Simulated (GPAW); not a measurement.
# SbAs (R-3m) in GPAW: reference runs

Aim: a first look at SbAs with PBE, on the cell as given and on a disturbed one.

Program: GPAW 26.7.0. These are calculated values, not measurements. Logs are shortened: lines on timing, memory, paths and dates and some standing lists are left out, and cuts for length are marked. The log counts tension as positive stress, the text compression.

## 1. The structure

It takes space group R-3m (No. 166, trigonal). Conventional cell: a = 4.025 Å, b = 4.025 Å, c = 10.837 Å, α = 90.00°, β = 90.00°, γ = 120.00°. Sb (site symmetry -3m) has 6 As at 2.94 Å as nearest neighbours. As (site symmetry -3m) has 6 Sb at 2.94 Å as nearest neighbours.

Measurements of this composition are mostly on another form, of space group No. 160.

## 2. Single point, PBE

File run.py:

```python
from ase import Atoms
from ase.dft.bandgap import bandgap
from ase.io import write
from ase.units import Bohr, GPa
from gpaw import GPAW, PW
from gpaw.elf import elf_from_dft_calculation

atoms = Atoms(['Sb', 'As'],
              cell=[[2.01275, 1.1620617543, 3.6123333333],
                    [-2.01275, 1.1620617543, 3.6123333333],
                    [0.0, -2.3241235086, 3.6123333333]],
              scaled_positions=[[0.5, 0.5, 0.5],
                                [0.0, 0.0, 0.0]],
              pbc=True)

calc = GPAW(mode=PW(600),
            xc='PBE',
            kpts={'size': (8, 8, 8), 'gamma': True},
            occupations={'name': 'fermi-dirac', 'width': 0.05},
            nbands=19,
            convergence={'density': 1e-05, 'energy': 1e-05},
            maxiter=150,
            txt='gpaw.txt')
atoms.calc = calc
energy = atoms.get_potential_energy()
forces = atoms.get_forces()
stress = atoms.get_stress()
calc.write('gs.gpw')
write('result.traj', atoms)
print(f'Energy: {energy:.6f} eV')
print('Forces (eV/A):')
print(forces.round(4))
print('Stress (GPa):', (stress / GPa).round(3))
print('Fermi level:', round(calc.get_fermi_level(), 4), 'eV')
print(f'Gap: {bandgap(calc)[0]:.4f} eV, direct: {bandgap(calc, direct=True)[0]:.4f} eV')

# fields on the real-space grid
write('density.cube', atoms, data=calc.get_pseudo_density() * Bohr**3)
write('potential.cube', atoms, data=calc.get_electrostatic_potential())
write('elf.cube', atoms, data=elf_from_dft_calculation(calc).data)
```

Potentials or basis: GPAW PAW data sets (gpaw-data 1.2.1), pw.

Run with:

```sh
$ OMP_NUM_THREADS=1 python run.py
```

gpaw.txt:

```text
__  _  _
 | _ |_)|_||  |
 |__||  | ||/\| - 26.7.0

Input parameters:
  mode=PW(ecut=600.0),
  convergence={'density': 1e-05, 'energy': 1e-05},
  kpts=MonkhorstPack(size=(8, 8, 8), gamma=True),
  maxiter=150,
  nbands=19,
  occupations=Occupations(name='fermi-dirac', width=0.05),
  xc=XC(name='PBE')

Diagonalizing LCAO Hamiltonian
Converting LCAO to pw mode

       Sb

       As

Atoms  # Å, Bohr magnetons
|   | symbol |        x |        y |        z |    initial magnetic moments |
|---|--------|----------|----------|----------|-----------------------------|
| 0 |     Sb | 0.000000 | 0.000000 | 5.418500 | ( 0.0000,  0.0000,  0.0000) |
| 1 |     As | 0.000000 | 0.000000 | 0.000000 | ( 0.0000,  0.0000,  0.0000) |

Unit cell  # Å
| periodic |         x |         y |        z |  lengths |    angles |
|----------|-----------|-----------|----------|----------|-----------|
|      yes |  2.012750 |  1.162062 | 3.612333 | 4.295405 | 55.884600 |
|      yes | -2.012750 |  1.162062 | 3.612333 | 4.295405 | 55.884600 |
|      yes |  0.000000 | -2.324124 | 3.612333 | 4.295405 | 55.884600 |

Number of symmetries: 12
Symmetry operations  # r_c * U_cc + t_c -> r_c
|    | kind |            matrix            |
|----|------|------------------------------|
|  0 |  E   |  1, 0, 0,  0, 1, 0,  0, 0, 1 |
|  1 |  σ   |  1, 0, 0,  0, 0, 1,  0, 1, 0 |
|  2 |  σ   |  0, 1, 0,  1, 0, 0,  0, 0, 1 |
|  3 |  C3  |  0, 1, 0,  0, 0, 1,  1, 0, 0 |
|  4 |  C3  |  0, 0, 1,  1, 0, 0,  0, 1, 0 |
|  5 |  σ   |  0, 0, 1,  0, 1, 0,  1, 0, 0 |
|  6 |  C2  |  0, 0,-1,  0,-1, 0, -1, 0, 0 |
|  7 |  S6  |  0, 0,-1, -1, 0, 0,  0,-1, 0 |
|  8 |  S6  |  0,-1, 0,  0, 0,-1, -1, 0, 0 |
|  9 |  C2  |  0,-1, 0, -1, 0, 0,  0, 0,-1 |
| 10 |  C2  | -1, 0, 0,  0, 0,-1,  0,-1, 0 |
| 11 |  i   | -1, 0, 0,  0,-1, 0,  0, 0,-1 |

BZ-sampling:
  Number of BZ points: 512
  Number of IBZ points: 65

  Monkhorst-Pack size: [8, 8, 8]
  Monkhorst-Pack shift: [0.0625, 0.0625, 0.0625]

K-points  # in reciprocal-cell coordinates
|     |                                coordinates |     weight |
|-----|--------------------------------------------|------------|
|   0 | (  0.00000000,   0.00000000,   0.00000000) | 0.00195312 |
|   1 | (  0.12500000,   0.00000000,  -0.12500000) | 0.01171875 |
|   2 | (  0.12500000,   0.00000000,   0.00000000) | 0.01171875 |
|   3 | (  0.12500000,   0.12500000,  -0.12500000) | 0.01171875 |
|   4 | (  0.12500000,   0.12500000,   0.00000000) | 0.01171875 |
|   5 | (  0.12500000,   0.12500000,   0.12500000) | 0.00390625 |
|   6 | (  0.25000000,  -0.12500000,  -0.12500000) | 0.01171875 |
|   7 | (  0.25000000,   0.00000000,  -0.25000000) | 0.01171875 |
|   8 | (  0.25000000,   0.00000000,  -0.12500000) | 0.02343750 |
|   9 | (  0.25000000,   0.00000000,   0.00000000) | 0.01171875 |
| ... |                                            |            |
|  64 | (  0.50000000,   0.50000000,   0.50000000) | 0.00195312 |

Plane wave coefficients: 1714
Cutoff: 600.0 eV

Spin-components: 1 (collinear spins)
Bands:           19
Projectors:      11
Spin-degeneracy: 2
Datatype:        complex128

Density:
  Valence electrons: 20.0
  Components: 1
  Grid points: [25 25 25]
  Charge: 0.0  # |e|

Potential:
  Grid points: [25 25 25]

species:
  Sb:
    name:    Antimony
    Z:       51.0
    valence: 15
    core:    36
    charge:  0.0  # [|e|]
    compensation charges:
      type: gauss
      rc: 0.36  # [Å]
      lmax: 2
    cutoffs:
      filter: 2.23  # [Å]
      core: 2.23  # [Å]
    projectors
    | kind |    occ | energy [eV] | rcut [Å] |
    |------|--------|-------------|----------|
    |   5s |  2.000 |     -12.815 |    1.154 |
    |   5p |  3.000 |      -4.830 |    1.233 |
    |   4d | 10.000 |     -33.514 |    1.196 |
    |    s |        |      14.396 |    1.154 |
    |    p |        |      22.381 |    1.233 |
    |    d |        |      -6.303 |    1.196 |

    Using partial waves for Sb as LCAO basis

  As:
    name:    Arsenic
    Z:       33.0
    valence: 5
    core:    28
    charge:  0.0  # [|e|]
    compensation charges:
      type: gauss
      rc: 0.33  # [Å]
      lmax: 2
    cutoffs:
      filter: 1.87  # [Å]
      core: 2.96  # [Å]
    projectors
    | kind |    occ | energy [eV] | rcut [Å] |
    |------|--------|-------------|----------|
    |   4s |  2.000 |     -14.487 |    1.058 |
    |   4p |  3.000 |      -5.196 |    1.058 |
    |    s |        |      12.725 |    1.058 |
    |    p |        |      22.016 |    1.058 |
    |    d |        |       0.000 |    1.058 |

    Using partial waves for As as LCAO basis

Reference energy: -237784.531848  # eV

eigensolver:
  PPCG
  Converge bands: occupied
  niter=2

density mixing:
  MSR1-Mixer
  Pratt-step length: 0.05
  Maximum mixing coefficient: 0.75
  Old densities: 10
  SVD Regularization: 0.005
  Good broyden scale: 1.0
  Trust region scale: 1.0
  Backstep threshold: 4.0
  History deletion threshold: 6.0
  Fourier metric: weight=20.0, sigma=0.015

occupation numbers:
  Fermi-Dirac:
    width: 0.0500  # eV

poisson solver:
  ecut: 4800.0  # eV

xc functional:
[... 9 lines left out ...]
|iter     | |      energy | eigst |  dens |
|---------|-|-------------|-------|-------|
|iter:   1| |   -8.985500 | +0.17 |       |
|iter:   2| |   -8.971904 | -2.01 | -1.42 |
|iter:   3| |   -8.932262 | -2.55 | -1.47 |
|iter:   4| |   -8.934273 | -3.45 | -2.00 |
|iter:   5| |   -8.934526 | -4.18 | -2.42 |
|iter:   6| |   -8.934532 | -5.70 | -3.31 |
|iter:   7| |   -8.934533c| -7.09 | -3.95 |
|iter:   8| |   -8.934533c| -8.06c| -4.53 |
|iter:   9| |   -8.934533c| -8.67c| -5.34c|

Converged in 9 steps
Energy contributions relative to reference atoms: (reference = -237784.531848)

Energy contributions:
  Kinetic:           5.013549
  Coulomb:          -5.892159
  Zero:              0.157136
  External:          0.000000
  Xc:               -8.209629
  Entropy:          -0.006861
  Spinorbit:         0.000000
  ----------------------------
  Free energy:      -8.937964
  Extrapolated:     -8.934533

dipole moment: (-0.000000, 0.000000, -36.031575)  # |e|*Ang

Fermi level: 6.848
Eigenvalues  # (at kpt = [0.000, 0.000, 0.000])
| band index |      eig [eV] | occ [0-2] |
|------------|---------------|-----------|
|          0 |       -22.439 |     2.000 |
|        ... |               |           |
|          2 |       -22.436 |     2.000 |
|          3 |       -22.435 |     2.000 |
|          4 |       -22.435 |     2.000 |
|          5 |        -6.511 |     2.000 |
|          6 |         1.682 |     2.000 |
|          7 |         4.381 |     2.000 |
[... 9 lines left out ...]
|         17 |        14.739 |     0.000 |
|         18 |        14.978 |     0.000 |

No gap
No difference between direct/indirect transitions

Forces  # eV/Ang
|        x |       y |        z |
|----------|---------|----------|
|  0.00000 | 0.00000 |  0.00000 |  # Sb   0
| -0.00000 | 0.00000 | -0.00000 |  # As   1

Stress tensor  # eV/Ang^3
|         x |         y |         z |
|-----------|-----------|-----------|
|  0.000940 |  0.000000 | -0.000000 |
|  0.000000 |  0.000940 | -0.000000 |
| -0.000000 | -0.000000 |  0.024972 |

# Writing to gs.gpw (mode='')
```

stdout:

```text
Energy: -8.934533 eV
Forces (eV/A):
[[ 0.  0.  0.]
 [-0.  0. -0.]]
Stress (GPa): [ 0.151  0.151  4.001 -0.    -0.     0.   ]
Fermi level: 6.8483 eV
Gap: 0.0000 eV, direct: 0.0000 eV
```

It took 37 s on 1 thread of AMD EPYC 7R43 (Zen 3), shared host; peak memory 0.19 GiB.

What came out:

```yaml
Free_energy: -8.9380 eV
Pressure: -1.4 GPa
Band_gap_on_the_k_mesh: none (metal or under the smearing width)
```

Spin-orbit coupling is left out, which matters for the levels of Sb.

## 3. Single point, PBE (atoms moved at random, drawn with an rms of 0.05 Å)

File run.py:

```python
from ase.dft.bandgap import bandgap
from ase.io import read, write
from ase.units import GPa
from gpaw import GPAW, PW

atoms = read('SbAs.xyz')

calc = GPAW(mode=PW(600),
            xc='PBE',
            kpts={'size': (8, 8, 8), 'gamma': True},
            occupations={'name': 'fermi-dirac', 'width': 0.05},
            nbands=19,
            convergence={'density': 1e-05, 'energy': 1e-05},
            maxiter=150,
            txt='gpaw.txt')
atoms.calc = calc
energy = atoms.get_potential_energy()
forces = atoms.get_forces()
stress = atoms.get_stress()
calc.write('gs.gpw')
write('result.traj', atoms)
print(f'Energy: {energy:.6f} eV')
print('Forces (eV/A):')
print(forces.round(4))
print('Stress (GPa):', (stress / GPa).round(3))
print('Fermi level:', round(calc.get_fermi_level(), 4), 'eV')
print(f'Gap: {bandgap(calc)[0]:.4f} eV, direct: {bandgap(calc, direct=True)[0]:.4f} eV')
```

File SbAs.xyz:

```xyz
2
Lattice="2.0127500000 1.1620617543 3.6123333333 -2.0127500000 1.1620617543 3.6123333333 0.0000000000 -2.3241235086 3.6123333333" Properties=species:S:1:pos:R:3 pbc="T T T"
Sb    -0.0176014987     -0.0246972985      5.3912521696
As    -0.0360503652     -0.0090094648      0.0189177897
```

Potentials or basis: GPAW PAW data sets (gpaw-data 1.2.1), pw.

Run with:

```sh
$ OMP_NUM_THREADS=1 python run.py
```

Run time: 2.7 min. Hardware: 1 thread of AMD EPYC 7R43 (Zen 3), shared host; peak memory 0.37 GiB.

It converged, with:

| Property | Result |
| --- | --- |
| Free energy | -8.9452 eV |
| Pressure | -1.3 GPa |
| Largest force | 0.274 eV/Å |
| Band gap on the k mesh | none (metal or under the smearing width) |

Forces in eV/Å, atoms in the order of the input:
```
Sb   0.045 -0.038 -0.268
As  -0.045  0.038  0.268
```

Stress tensor (GPa, compression positive):
```
-0.07 -0.03 -0.06
-0.03 -0.10  0.05
-0.06  0.05 -3.82
```

Levels at points of the mesh, in eV from the Fermi level:
| k point | band 6 | band 7 | band 8 | band 9 | band 10 | band 11 | band 12 | band 13 | band 14 | band 15 |
| --- | --- | --- | --- | --- | --- | --- | --- | --- | --- | --- |
| (0.00, 0.00, 0.00) | -13.35 | -5.15 | -2.45 | -1.29 | -1.28 | 3.53 | 3.55 | 3.94 | 4.84 | 5.93 |
| (0.00, 0.00, 0.50) | -10.96 | -9.77 | -1.32 | -0.84 | -0.79 | -0.07 | -0.04 | 0.47 | 8.50 | 8.73 |
| (0.00, 0.50, 0.00) | -10.97 | -9.76 | -1.28 | -0.86 | -0.83 | -0.05 | -0.05 | 0.47 | 8.49 | 8.75 |
| (0.00, 0.50, 0.50) | -10.87 | -7.80 | -5.93 | -4.06 | -3.31 | 2.52 | 5.33 | 5.58 | 7.07 | 10.12 |
| (0.50, 0.00, 0.00) | -10.96 | -9.77 | -1.31 | -0.86 | -0.79 | -0.07 | -0.04 | 0.47 | 8.50 | 8.73 |
| (0.50, 0.00, 0.50) | -10.87 | -7.79 | -5.94 | -4.06 | -3.31 | 2.51 | 5.33 | 5.60 | 7.07 | 10.12 |
| (0.50, 0.50, 0.00) | -10.87 | -7.80 | -5.92 | -4.06 | -3.31 | 2.52 | 5.33 | 5.58 | 7.07 | 10.12 |
| (0.50, 0.50, 0.50) | -11.26 | -10.18 | -0.53 | -0.49 | 0.33 | 0.36 | 0.44 | 1.27 | 8.58 | 9.42 |

## 4. Equation of state, PBE

File run.py:

```python
from ase.eos import EquationOfState
from ase.io import Trajectory, read
from ase.units import GPa
from gpaw import GPAW, PW

atoms = read('SbAs.xyz')

traj = Trajectory('eos.traj', 'w')
volumes, energies = [], []
for x in [0.94, 0.96, 0.98, 1.0, 1.02, 1.04, 1.06]:
    a = atoms.copy()
    a.set_cell(atoms.cell * x**(1 / 3), scale_atoms=True)
    calc = GPAW(mode=PW(600),
                xc='PBE',
                kpts={'size': (8, 8, 8), 'gamma': True},
                occupations={'name': 'fermi-dirac', 'width': 0.05},
                nbands=19,
                convergence={'density': 1e-05, 'energy': 1e-05},
                maxiter=150,
                txt=f'eos-{x:.2f}.txt')
    a.calc = calc
    energies.append(a.get_potential_energy(force_consistent=True))
    volumes.append(a.get_volume())
    p = -a.get_stress()[:3].mean() / GPa
    calc.write(f'eos-{x:.2f}.gpw')
    traj.write(a)
    print(f'{x:.2f} {volumes[-1]:10.4f} A^3 {energies[-1]:14.6f} eV {p:9.3f} GPa', flush=True)

v0, e0, B = EquationOfState(volumes, energies, eos='birchmurnaghan').fit()
print(f'V0 = {v0:.4f} A^3, E0 = {e0:.6f} eV, B0 = {B / GPa:.2f} GPa')
```

File SbAs.xyz:

```xyz
2
Lattice="2.0127500000 1.1620617543 3.6123333333 -2.0127500000 1.1620617543 3.6123333333 0.0000000000 -2.3241235086 3.6123333333" Properties=species:S:1:pos:R:3 pbc="T T T"
Sb     0.0000000000      0.0000000000      5.4185000000
As     0.0000000000      0.0000000000      0.0000000000
```

Run with:

```sh
$ OMP_NUM_THREADS=1 python run.py
```

Wall time 4.6 min (1 thread of AMD EPYC 7R43 (Zen 3), shared host); peak memory 0.3 GiB.

It converged, with:

- Equilibrium volume: 24.79 Å³/atom
- Bulk modulus at fixed shape and positions: 67 GPa
- Pressure derivative of the bulk modulus: 4.8

Energy against volume, from the lowest point:
```csv
volume (Å³/atom),energy (meV/atom)
23.826,8.52
24.333,1.83
24.840,0.00
25.347,2.49
25.854,8.81
26.361,18.54
26.868,31.30
```

Caveat: the cell was scaled at fixed shape and fractional positions, which overstates the stiffness of a crystal with free parameters, most of all of layers and chains.

## 5. The runs side by side

| task | cell | gap on the mesh (eV) | pressure (GPa) |
| --- | --- | --- | --- |
| single point | as given | none | -1.4 |
| single point | atoms moved at random, drawn with an rms of 0.05 Å | none | -1.3 |
| equation of state | as given | - | - |

Alike in all rows: level PBE; potentials or basis GPAW PAW data sets (gpaw-data 1.2.1), pw; no spin polarisation; k mesh 8 × 8 × 8; cutoff (eV) 600; smearing fermi-dirac 0.05 eV.

Caveats: the cell was scaled at fixed shape and fractional positions, which overstates the stiffness of a crystal with free parameters, most of all of layers and chains (some runs).

Absolute energies hang on the potentials; compare differences alone.
